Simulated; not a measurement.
**Point defect: Sn on a Zn site in ZnS**

Computed with DFT PBE, scalar-relativistic, plane waves, PAW. Settings: 420 eV cutoff, 2×2×2 k-mesh, shifted by half a step, Gaussian smearing of 0.01 eV, collinear spin in charge +1 alone.

Host crystal, relaxed:

```
Zn S
1.0
     3.84407    0.00000    0.00000
    -1.92203    3.32906    0.00000
     0.00000    0.00000    6.30464
Zn S
2 2
Cartesian
  0.0000 2.2194 0.0017
  1.9220 1.1097 3.1540
  0.0000 2.2194 2.3626
  1.9220 1.1097 5.5149
```

Supercell of 48 atoms, rows in host cell vectors: 0 -2 -1; -2 0 -1; 2 2 -1. Atoms relax at the host's cell, keeping the symmetry that the supercell leaves at the site. The cell is small, so energies carry finite-size errors of tenths of an eV. The host's Kohn–Sham gap is 2.08 eV. Atoms are taken from and returned to the elements' standard states. Charged cells are corrected for image charges with the computed static dielectric tensor (mean 9.2) and aligned with the host's potential at far atoms (alignment terms reach 0.26 eV). No band-filling term is added, and the Fermi level counts from the host's valence band top.

Defect: Sn on a Zn site at (0.333, 0.667, 0.000) of the host cell.

What is the formation energy of the neutral defect?

2.17 eV.

Does the neutral defect carry a moment, and how do its surroundings relax?

The neutral run had no spin polarisation, so a moment wasn't tested. The nearest neighbours before are 4 S at 2.36 Å; after relaxation the atoms near the site are 3 S at 2.71 Å, 1 S at 2.72 Å; the largest move is 0.39 Å.

Charges +2, +1, 0 were computed. Which is stable where in the gap?

Among the charges computed the stable one is +2 at the valence band top, changing to +1 at 0.77 eV, changing to 0 at 1.03 eV. Levels between neighbouring charges: (+2/+1) 0.77 eV, (+1/0) 1.03 eV.

Run times: 7 of the runs behind this (inputs of 2 to 48 atoms) took 6.6 s to 9.1 min of wall time each (median 40 s), on 1 to 10 threads of Arm Neoverse V1 or Intel Xeon Platinum 8259CL (Skylake/Cascade Lake), where recorded. Among them: PBE single point, 40 s on 4 threads; PBE relaxation (3 runs), 2.6 to 9.1 min each on 4 threads. Launch command of the longest: `dft run input.yaml --threads 4 --pin off --max-ram 6144MiB --backend cpu --events-out ev --progress --plain --runs-dir out`. Each time covers all that its run computed. Some machines were shared, and the program was a development build.
